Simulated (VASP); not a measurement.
# CdSe in VASP: relaxation of the atoms with PBEsol

Aim: the relaxation of the atoms of CdSe with PBEsol.

All numbers are computed with VASP 6.6.1; they aren't measurements. Logs are shortened: lines on timing, memory, paths and dates and some standing lists are left out, and cuts for length are marked.

## Step 1: The structure

The cell holds a slab with vacuum, 4 atoms: a = 4.300 Å, b = 7.020 Å, c = 17.241 Å, α = 90.00°, β = 90.00°, γ = 90.00°.

## Step 2: Relaxation of the atoms, PBEsol

INCAR reads:

```
ALGO = Normal
DIPOL = 0.5 0.5 0.500
EDIFF = 1E-6
EDIFFG = -0.015
ENCUT = 520
GGA = PS
IBRION = 2
IDIPOL = 3
ISIF = 2
ISMEAR = 0
KPAR = 8
LASPH = True
LCHARG = False
LDIPOL = True
LREAL = False
LWAVE = False
NELM = 80
NSW = 100
PREC = Accurate
SIGMA = 0.05
```

KPOINTS reads:

```
k-points
0
Gamma
  6 4 1
```

POSCAR reads:

```
CdSe
1.0
    4.3000000000      0.0000000000      0.0000000000
    0.0000000000      7.0200000000      0.0000000000
    0.0000000000      0.0000000000     17.2413030790
Cd Se
2 2
Direct
    0.0000000001      0.0000000000      0.4640020515
    0.5000000000      0.5000000000      0.5359979485
    0.0000000001      0.3850000000      0.4640020515
    0.5000000000      0.8850000000      0.5359979485
```

Potentials or basis: VASP PAW PBE potentials, release 64 (Cd, Se).

Started as:

```bash
$ cat potpaw_PBE.64/Cd/POTCAR potpaw_PBE.64/Se/POTCAR > POTCAR
$ mpirun -np 8 vasp_std > vasp.out
```

OUTCAR:

```text
EDIFF = 1E-6
   EDIFFG = -0.015
   ENCUT = 520
   GGA = PS
   IBRION = 2
   ISIF = 2
   ISMEAR = 0
   LASPH = True
   LREAL = False
   NELM = 80
   NSW = 100
   PREC = Accurate

 ion  position               nearest neighbor table
   1  0.000  0.000  0.464-   4 2.61   4 2.61   3 2.70
   2  0.500  0.500  0.536-   3 2.61   3 2.61   4 2.70
   3  0.000  0.385  0.464-   2 2.61   2 2.61   1 2.70
   4  0.500  0.885  0.536-   1 2.61   1 2.61   2 2.70

  LATTYP: Found a simple orthorhombic cell.
 ALAT       =     4.3000000000
 B/A-ratio  =     1.6325581395
 C/A-ratio  =     4.0096053672

  Lattice vectors:

 A1 = (   4.3000000000,   0.0000000000,   0.0000000000)
 A2 = (   0.0000000000,   7.0200000000,   0.0000000000)
 A3 = (   0.0000000000,   0.0000000000,  17.2413030790)

Analysis of symmetry for initial positions (statically):
=====================================================================
 Subroutine PRICEL returns:
 Original cell was already a primitive cell.

 Routine SETGRP: Setting up the symmetry group for a
 simple orthorhombic supercell.

 Subroutine GETGRP returns: Found  4 space group operations
 (whereof  2 operations were pure point group operations)
 out of a pool of  8 trial point group operations.

The static configuration has the point symmetry C_1h.
 The point group associated with its full space group is C_2v.

Analysis of symmetry for dynamics (positions and initial velocities):
=====================================================================
 Subroutine PRICEL returns:
 Original cell was already a primitive cell.

 Routine SETGRP: Setting up the symmetry group for a
 simple orthorhombic supercell.

 Subroutine GETGRP returns: Found  4 space group operations
 (whereof  2 operations were pure point group operations)
 out of a pool of  8 trial point group operations.

The dynamic configuration has the point symmetry C_1h.
 The point group associated with its full space group is C_2v.

 Subroutine INISYM returns: Found  4 space group operations
 (whereof  2 operations are pure point group operations),
 and found     1 'primitive' translations

----------------------------------------------------------------------------------------

                                     Primitive cell

  volume of cell :     520.4460

  direct lattice vectors                    reciprocal lattice vectors
     4.300000000  0.000000000  0.000000000     0.232558140  0.000000000  0.000000000
     0.000000000  7.020000000  0.000000000     0.000000000  0.142450142  0.000000000
     0.000000000  0.000000000 17.241303079     0.000000000  0.000000000  0.058000256

  length of vectors
     4.300000000  7.020000000 17.241303079     0.232558140  0.142450142  0.058000256

  position of ions in fractional coordinates (direct lattice)
     0.000000000  0.000000000  0.464002052
     0.500000000  0.500000000  0.535997948
     0.000000000  0.385000000  0.464002052
     0.500000000  0.885000000  0.535997948

  ion indices of the primitive-cell ions
   primitive index   ion index
                 1           1
                 2           2
                 3           3
                 4           4

----------------------------------------------------------------------------------------

 KPOINTS: k-points

Automatic generation of k-mesh.
 Grid dimensions read from file:
 generate k-points for:    6    4    1

 Generating k-lattice:

  Cartesian coordinates                     Fractional coordinates (reciprocal lattice)
     0.038759690  0.000000000  0.000000000     0.166666667  0.000000000  0.000000000
     0.000000000  0.035612536  0.000000000     0.000000000  0.250000000  0.000000000
[... 36 lines left out ...]
   PREC   = accura    normal or accurate (medium, high low for compatibility)
   ISTART =      0    job   : 0-new  1-cont  2-samecut
   ICHARG =      2    charge: 1-file 2-atom 10-const
   ISPIN  =      1    spin polarized calculation?
   LNONCOLLINEAR =      F non collinear calculations
   LSORBIT =      F    spin-orbit coupling
   LASPH  =      T    aspherical Exc in radial PAW
   ENCUT  =  520.0 eV  38.22 Ry    6.18 a.u.   8.00 13.05 32.06*2*pi/ulx,y,z
   NELM   =     80;   NELMIN=  2; NELMDL= -5     # of ELM steps
   EDIFF  = 0.1E-05   stopping-criterion for ELM
   LREAL  =      F    real-space projection
   EDIFFG = -.1E-01   stopping-criterion for IOM
   NSW    =    100    number of steps for IOM
   IBRION =      2    ionic relax: 0-MD 1-quasi-New 2-CG
   NFREE  =      1    steps in history (QN), initial steepest desc. (CG)
   ISIF   =      2    stress and relaxation
   ISYM   =      2    0-nonsym 1-usesym 2-fastsym
   POTIM  = 0.5000    time-step for ionic-motion
   TEBEG  =    0.0;   TEEND  =   0.0 temperature during run
   PSTRESS=    0.0 pullay stress
   NELECT =      36.0000    total number of electrons
   NUPDOWN=      -1.0000    fix difference up-down
   EMIN   =  10.00;   EMAX   =-10.00  energy-range for DOS
   EFERMI =   0.00;   METHOD = LEGACY
   ISMEAR =     0;   SIGMA  =   0.05  broadening in eV -4-tet -1-fermi 0-gaus
   EFERMI_NEDOS =   21; number of points for ismear=-14 and -15
   IALGO  =     38    algorithm
   IMIX   =      4    mixing-type and parameters
     AMIX     =   0.40;   BMIX     =  1.00
     AMIX_MAG =   1.60;   BMIX_MAG =  1.00
  volume/ion in A,a.u.               =     130.11       878.04
  Fermi-wavevector in a.u.,A,eV,Ry     =   0.672022  1.269938  6.144584  0.451614
  Thomas-Fermi vector in A             =   1.748018
   LORBIT       =      0    0 simple, 1 ext, 2 COOP (PROOUT), +10 PAW based schemes
   GGA     = PS    functional components
   LHFCALC =     F    Hartree Fock is set to
   AEXX    =    0.0000 exact exchange contribution
   IVDW    =     0    specifies the selected vdW correction
   LEPSILON=     F    determine dielectric tensor
   LRPA    =     F    only Hartree local field effects (RPA)
 conjugate gradient relaxation of ions
 non-spin polarized calculation
 Gauss-broadening in eV      SIGMA  =   0.05
  energy-cutoff  :      520.00
  volume of cell :      520.45
 maximum number of plane-waves:     14072
 NGX is ok and might be reduce to    32
   NGX = 15   NGY = 27   NGZ = 65

--------------------------------------- Ionic step        1  -------------------------------------------

 number of electron      35.9999993 magnetization

 Free energy of the ion-electron system (eV)
  ---------------------------------------------------
  ext. energy  EPLUGINS =         0.00000000
  ---------------------------------------------------
  free energy    TOTEN  =       -10.62408208 eV

  energy without entropy =      -10.62408208  energy(sigma->0) =      -10.62408208

------------------------ aborting loop because EDIFF is reached ----------------------------------------

  FORCE on cell =-STRESS in cart. coord.  units (eV):
  Direction    XX          YY          ZZ          XY          YZ          ZX
  --------------------------------------------------------------------------------------
  -------------------------------------------------------------------------------------
  Total       -1.0813147     -3.1230898     -1.3554088      0.0000000      0.0000000      0.0000000
  in kB       -3.3287949     -9.6143383     -4.1725855      0.0000000      0.0000000      0.0000000
  external PRESSURE =      -5.7052396 kB  Pullay stress =       0.0000000 kB
[... 95 lines left out ...]
  FREE ENERGIE OF THE ION-ELECTRON SYSTEM (eV)
  ---------------------------------------------------
  free  energy   TOTEN  =       -10.9318777617 eV

  energy  without entropy=      -10.9318777617  energy(sigma->0) =      -10.93187776

[... ionic steps 4 to 12 ...]

--------------------------------------- Ionic step       13  -------------------------------------------

 number of electron      36.0000001 magnetization

------------------------ aborting loop because EDIFF is reached ----------------------------------------
[... 33 lines left out ...]
--------------------------------------- Ionic step       14  -------------------------------------------

 number of electron      35.9999996 magnetization

 dipolmoment           0.000000      0.000000     -0.000000 electrons x Angstroem

------------------------ aborting loop because EDIFF is reached ----------------------------------------

  FORCE on cell =-STRESS in cart. coord.  units (eV):
  Direction    XX          YY          ZZ          XY          YZ          ZX
  --------------------------------------------------------------------------------------
  -------------------------------------------------------------------------------------
  Total       -1.0411985     -0.7387691      0.1223075      0.0000000      0.0000000      0.0000000
  in kB       -3.2052983     -2.2742784      0.3765200      0.0000000      0.0000000      0.0000000
  external PRESSURE =      -1.7010189 kB  Pullay stress =       0.0000000 kB
[... 25 lines left out ...]
--------------------------------------- Ionic step       15  -------------------------------------------

 number of electron      35.9999992 magnetization

 dipolmoment           0.000000      0.000000      0.000000 electrons x Angstroem

 Free energy of the ion-electron system (eV)
  ---------------------------------------------------
  ext. energy  EPLUGINS =         0.00000000
  ---------------------------------------------------
  free energy    TOTEN  =       -11.33813767 eV

  energy without entropy =      -11.33813767  energy(sigma->0) =      -11.33813767

 E-fermi :  -3.9446     XC(G=0):  -2.5727

 val. band max:       -4.2080976907   @ k =   0.0000   0.0000   0.0000
 cond. band min:      -2.4832784147   @ k =   0.0000   0.0000   0.0000
 fundamental gap:      1.7248192760
 Fermi energy:        -3.9445773693

 k-point     1 :       0.0000    0.0000    0.0000
  band No.  band energies     occupation
      1     -16.2859      2.00000
      2     -15.9663      2.00000
      3     -12.0981      2.00000
      4     -11.9949      2.00000
      5     -11.8748      2.00000
      6     -11.8425      2.00000
[... 289 lines left out ...]
     21       0.0172      0.00000
     22       0.0172      0.00000

------------------------ aborting loop because EDIFF is reached ----------------------------------------

 vacuum level on the upper side and lower side of the slab       (xc-potential included)        -0.184        -0.184

  FORCE on cell =-STRESS in cart. coord.  units (eV):
  Direction    XX          YY          ZZ          XY          YZ          ZX
  --------------------------------------------------------------------------------------
  -------------------------------------------------------------------------------------
  Total       -1.3011416     -1.2044684     -0.0151516      0.0000000      0.0000000      0.0000000
  in kB       -4.0055254     -3.7079200     -0.0466439      0.0000000      0.0000000      0.0000000
  external PRESSURE =      -2.5866964 kB  Pullay stress =       0.0000000 kB
[... 19 lines left out ...]
  FREE ENERGIE OF THE ION-ELECTRON SYSTEM (eV)
  ---------------------------------------------------
  free  energy   TOTEN  =       -11.3381376735 eV

  energy  without entropy=      -11.3381376735  energy(sigma->0) =      -11.33813767

 reached required accuracy - stopping structural energy minimisation

 vacuum level on the upper side and lower side of the slab         1.242         1.242
```

Wall time 10 min (8 MPI ranks of Intel Xeon Platinum 8488C (Sapphire Rapids), shared host); peak memory 0.68 GiB.

Results:

* Free energy: -11.3381 eV
* Energy gained by relaxing: 178.5 meV/atom
* Ionic steps: 15
* Largest force after relaxing: 0.015 eV/Å
* Band gap on the k mesh: 1.72 eV, direct

Forces on the atoms (eV/Å):
```
Cd   0.000 -0.001 -0.015
Cd   0.000 -0.001  0.015
Se   0.000  0.001 -0.001
Se   0.000  0.001  0.001
```

The path:
```
step  energy change (eV)  largest force (eV/Å)  pressure (GPa)
   1              0.0000                0.9678           -0.57
   2             -0.1025                0.8455           -0.42
   3             -0.3078                0.5432            0.04
   4             -0.1296                1.9774            1.12
   5             -0.3468                0.5927            0.30
   6             -0.4127                0.3148            0.38
   7             -0.4199                0.4575            0.43
   8             -0.4768                0.4562            0.44
   9             -0.6056                0.4741            0.35
  10             -0.5510                0.7925           -0.27
  11             -0.6477                0.4955            0.18
  12             -0.6469                0.7428           -0.08
  13             -0.6966                0.2367            0.02
  14             -0.7123                0.0781           -0.17
  15             -0.7141                0.0148           -0.26
```

Final structure:
```cif
data_structure
_symmetry_space_group_name_H-M 'P 1'
_symmetry_Int_Tables_number 1
_cell_length_a 4.3000
_cell_length_b 7.0200
_cell_length_c 17.2413
_cell_angle_alpha 90.000
_cell_angle_beta 90.000
_cell_angle_gamma 90.000
_cell_volume 520.45
loop_
_atom_site_label
_atom_site_type_symbol
_atom_site_fract_x
_atom_site_fract_y
_atom_site_fract_z
_atom_site_occupancy
Cd1 Cd 0.00000 0.02896 0.51089 1
Cd2 Cd 0.50000 0.52896 0.48911 1
Se1 Se 0.00000 0.35604 0.44402 1
Se2 Se 0.50000 0.85604 0.55598 1
```

Caveat: the PAW data sets were made with another functional, which shifts forces and pressure a little. A hybrid or GW would open this gap; PBEsol tends to underestimate it.
